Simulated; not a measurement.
## Energy ranking of Al2Au structures

The calculation used DFT PBE, scalar-relativistic, plane waves, PAW. Settings: cutoff 420 eV, Γ-centred meshes no coarser than 0.19 Å⁻¹ for metals and 0.3 Å⁻¹ for insulators (2π included), Gaussian smearing.

Temperature and zero-point effects are left out. The comparison covers the computed candidates alone. For metals, differences of a few meV/atom aren't resolved. Spin–orbit coupling is left out. No run is spin-polarised.

```tsv
#	started from	space group	atoms	V (Å³/atom)	ΔE (meV/atom)	gap on mesh (eV)	rattle test
1	database cell	Fm-3m (No. 225)	3	18.6	0	0.00	-
2	sites of a reported TbCd2 cell	P6/mmm (No. 191)	3	18.0	550	0.00	-
3	beta-cristobalite type	Fd-3m (No. 227)	6	57.0	977	0.00	falls lower
```

The lowest structure: Space group Fm-3m (No. 225), cubic, a = 6.062 Å. Around Al lie 4 Au at 2.62 Å and 6 Al at 3.03 Å; Au is coordinated by 8 Al at 2.62 Å. Its energy against the elements is -0.43 eV/atom. Energies over the elements count from the lowest elemental structures computed at the same level, with no empirical corrections.

```
Al Au
1.0
     0.00000    3.03083    3.03083
     3.03083    0.00000    3.03083
     3.03083    3.03083    0.00000
Al Au
2 1
Direct
  0.25000 0.25000 0.25000
  0.75000 0.75000 0.75000
  0.00000 0.00000 0.00000
```

The second: Space group P6/mmm (No. 191), hexagonal, a = 4.747 Å, c = 2.767 Å. Al is coordinated by 5 Al at 2.74–2.77 Å and 6 Au at 3.07 Å; Au has 2 Au at 2.77 Å and 12 Al at 3.07 Å.

Time and hardware: 10 of the runs behind this needed 1.9 to 66 s of wall time each (median 17 s), on one thread of various Arm Neoverse and Intel Xeon processors (where recorded). Launch command of the longest: `dft run input.yaml --threads 1 --pin off --max-ram 2560MiB --backend cpu --events-out ev --progress --plain --runs-dir out`. Some hosts were shared, so the times are rough. The program was a development build.
